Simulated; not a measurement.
# LuPO₄: do the settings matter for the field gradients?

Cell: an entry of the Crystallography Open Database (COD) (listed for 1273 K), atoms as given.

Space group I4_1/amd:1 (No. 141); a = 6.8295, c = 5.9981 Å.

```csv
site,Wyckoff,site symmetry,x,y,z
Lu,4a,-4m2,0.0000,0.5000,0.2500
P,4b,-4m2,0.0000,0.0000,0.5000
O,16h,.m.,0.0000,0.1768,0.3431
```

One atom of each set is listed; the run and its k-mesh use a cell of 12 atoms with edges of 5.68, 5.68, 5.68 Å.

Reference run. The numbers come from a DFT calculation (PBE, plane waves and PAW (field gradients read without the response of the frozen cores, which leaves them typically 4 to 6 % off), scalar-relativistic, 420 eV cutoff, Γ-centred 5×5×5 k-points, Fermi–Dirac smearing 0.02 eV).

Task: The input is changed as follows: `hamiltonian.xc`: pbe → pbesol. What happens to V_zz (10²¹ V/m²) and η?

Result: 

| site | V_zz reference | η reference | V_zz changed | η changed |
| --- | --- | --- | --- | --- |
| Lu | -2.40 | 0.00 | -1.98 | 0.00 |
| P | -0.52 | 0.00 | -0.52 | 0.00 |
| O | 9.06 | 0.29 | 8.79 | 0.30 |

The largest change of V_zz is on Lu, from -2.40 to -1.98. In per cent, |V_zz| changes by -17 on Lu, 0 on P, -3 on O (all sites that start above 0.5). SCF iterations: 8 and 8. New warnings: pseudo functional mismatch.

On the reference run: At this cell the principal stresses reach 6 GPa in size with PBE, which can matter for small gradients. The largest force is 1.2 eV/Å, so the atoms aren't at the calculated equilibrium and relaxing them would move these values. Without spin–orbit coupling the gradients at and beside Lu can be off by some per cent, at some sites by more.

Of two timed runs behind this (inputs of 12 atoms), the shorter took 4.7 s of wall time and the longer 5.2 s, on one thread of AMD EPYC 9R45 (Zen 5). Launch command: `dft run input.yaml --threads 1 --pin off --max-ram 3072MiB --backend cpu --events-out ev --progress --plain --runs-dir out`. The hosts were shared, so the times are rough. The program was a development build.
